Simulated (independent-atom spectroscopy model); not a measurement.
## SrP₂Rh₂: core-loss edges

Material: SrP₂Rh₂, density 6.394 g/cm³ (from a DFT-relaxed cell). Calculated core-loss signals from Born partial cross sections, each subshell integrated from its own tabulated edge; fine structure, white lines and giant resonances are missing. The tabulated P 2p energy lies about 5 eV above that of elemental phosphorus, near the values of phosphates. Listed are K, p, d and f edges from 35 to 3200 eV; where a pair is split by more than 0.35 of the window only the lower edge is given, and overlap of windows is ignored.

Conditions: 300 keV beam, collection semi-angle 10 mrad, window 100 eV.

```
edge (eV)  assignment  relative intensity  cross section (b)
       47     Rh N2,3               100.0              58400
      134     Sr M4,5                41.0              47900
      135      P L2,3                90.3              52800
      270     Sr M2,3                 4.0               4630
      307     Rh M4,5                25.2              14700
      496     Rh M2,3                 3.0               1780
     1940       Sr L3                0.10                121
     2146         P K               0.070               40.9
     3004       Rh L3               0.054               31.5
```
